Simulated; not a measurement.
# ZrIr₃: levels along high-symmetry lines

```
Zr Ir
1.0
     3.94000    0.00000    0.00000
     0.00000    3.94000    0.00000
     0.00000    0.00000    3.94000
Zr Ir
1 3
Direct
  0.00000 0.00000 0.00000
  0.00000 0.50000 0.50000
  0.50000 0.00000 0.50000
  0.50000 0.50000 0.00000
```

Atoms are numbered in the order listed.

The geometry is COD entry 1523584, unchecked; take it as a test cell.

Spin polarisation is left out, and whether a magnetic state lies lower isn't shown here.

No spin–orbit coupling, which matters for the heavy atoms here.

Level of theory: DFT, LDA, all-electron LAPW, scalar-relativistic.

Numerical set-up: a Γ-centred 9×9×9 k mesh, Fermi–Dirac smearing of 0.03 eV, basis error target 1 meV/atom, no spin polarisation.

Points in fractions of the reciprocal vectors of this cell: Γ (0, 0, 0), X (0, 0.5, 0), M (0.5, 0.5, 0), R (0.5, 0.5, 0.5). The path runs Γ–X–M–Γ–R–X–R–M. Energies are in eV from the Fermi level; (×n) counts levels within 4 meV of each other, which need not be degenerate by symmetry.

Task: Metal or insulator at this level of theory?

Result: No gap opens: metallic or semimetallic.

Task: Tabulate bands 73 to 78, counted from the lowest band of the run, along the path.

Result: 
| k (1/Å) | point | band 73 | band 74 | band 75 | band 76 | band 77 | band 78 |
| --- | --- | --- | --- | --- | --- | --- | --- |
| 0.00 | Γ | 1.30 | 1.87 | 1.87 | 1.87 | 3.08 | 3.08 |
| 0.11 |  | 1.23 | 1.44 | 1.44 | 1.87 | 2.65 | 3.33 |
| 0.23 |  | 0.66 | 0.66 | 1.00 | 1.73 | 1.87 | 3.46 |
| 0.34 |  | -0.17 | 0.04 | 0.65 | 0.67 | 1.88 | 3.19 |
| 0.46 |  | -0.91 | -0.34 | -0.11 | 0.36 | 1.88 | 2.71 |
| 0.57 |  | -1.24 | -1.12 | -0.57 | 0.32 | 1.88 | 2.21 |
| 0.68 |  | -1.13 | -1.13 | -1.02 | 0.34 | 1.83 | 1.83 |
| 0.80 | X | -1.21 | -1.06 | -1.06 | 0.35 | 1.69 | 1.69 |
| 0.91 |  | -1.17 | -1.05 | -0.93 | 0.21 | 1.39 | 1.84 |
| 1.03 |  | -1.07 | -1.04 | -0.71 | -0.11 | 0.96 | 2.17 |
| 1.14 |  | -1.02 | -1.01 | -0.53 | -0.49 | 0.50 | 2.39 |
| 1.25 |  | -1.08 | -0.95 | -0.88 | -0.51 | 0.05 | 2.46 |
| 1.37 |  | -1.28 | -1.26 | -0.86 | -0.71 | -0.33 | 2.49 |
| 1.48 |  | -1.58 | -1.47 | -1.10 | -0.78 | -0.59 | 2.50 |
| 1.59 | M | -1.60 | -1.56 | -1.56 | -0.74 | -0.68 | 2.50 |
| 1.76 |  | -1.52 | -1.45 | -0.86 | -0.84 | -0.47 | 2.60 |
| 1.92 |  | -1.32 | -1.16 | -0.96 | -0.16 | 0.03 | 2.83 |
| 2.08 |  | -1.46 | -1.03 | -0.37 | 0.27 | 0.59 | 2.70 |
| 2.24 |  | -0.68 | -0.54 | 0.25 | 0.52 | 1.10 | 3.06 |
| 2.40 |  | -0.10 | 0.12 | 0.80 | 1.40 | 1.52 | 3.21 |
| 2.56 |  | 1.01 | 1.18 | 1.21 | 1.78 | 2.52 | 3.25 |
| 2.72 | Γ | 1.30 | 1.87 | 1.87 | 1.87 | 3.08 | 3.08 |
| 2.92 |  | 0.84 | 0.84 | 1.04 | 1.75 | 2.41 | 3.39 |
| 3.12 |  | -0.29 | -0.29 | 0.24 | 1.13 | 1.62 | 3.36 |
| 3.31 |  | -0.78 | -0.55 | -0.55 | 0.01 | 1.54 | 2.69 |
| 3.51 |  | -1.73 | -0.92 | -0.92 | -0.41 | 1.46 | 2.39 |
| 3.71 |  | -1.66 | -1.13 | -1.13 | 0.01 | 1.40 | 2.46 |
| 3.91 |  | -0.76 | 0.00 | 0.00 | 0.75 | 1.36 | 2.17 |
| 4.10 | R | -0.12 | 1.18 | 1.18 | 1.18 | 1.35 | 1.35 |
| 4.26 |  | -0.56 | 0.26 | 0.27 | 0.82 | 1.32 | 2.07 |
| 4.43 |  | -1.54 | -0.72 | -0.63 | 0.02 | 1.23 | 2.54 |
| 4.59 |  | -1.67 | -1.45 | -1.35 | -0.42 | 1.10 | 2.62 |
| 4.75 |  | -1.54 | -1.41 | -1.25 | -0.30 | 0.98 | 2.41 |
| 4.91 |  | -1.24 | -1.15 | -0.61 | -0.43 | 1.03 | 2.09 |
| 5.07 |  | -1.14 | -1.10 | -0.80 | 0.06 | 1.35 | 1.80 |
| 5.23 | X | -1.21 | -1.06 | -1.06 | 0.35 | 1.69 | 1.69 |
| 6.36 | R | -0.12 | 1.18 | 1.18 | 1.18 | 1.35 | 1.35 |
| 6.47 |  | -0.34 | 0.57 | 0.57 | 0.97 | 1.27 | 1.89 |
| 6.59 |  | -0.88 | -0.14 | -0.14 | 0.46 | 1.06 | 2.41 |
| 6.70 |  | -1.39 | -0.84 | -0.84 | -0.15 | 0.74 | 2.78 |
| 6.81 |  | -1.47 | -1.47 | -1.19 | -0.75 | 0.34 | 2.94 |
| 6.93 |  | -1.68 | -1.68 | -1.23 | -0.97 | -0.09 | 2.77 |
| 7.04 |  | -1.61 | -1.61 | -1.51 | -0.80 | -0.49 | 2.58 |
| 7.16 | M | -1.60 | -1.56 | -1.56 | -0.74 | -0.68 | 2.50 |

Time and hardware: the run behind this (4 atoms in its input) needed 2.8 min on one thread of Arm Neoverse V2, with a peak memory of 0.69 GiB. The command was `dft run input.yaml --threads 1 --pin off --max-ram 4096MiB --backend cpu --events-out ev --progress --plain --runs-dir out`. The host was shared with other jobs. The program was a development build.
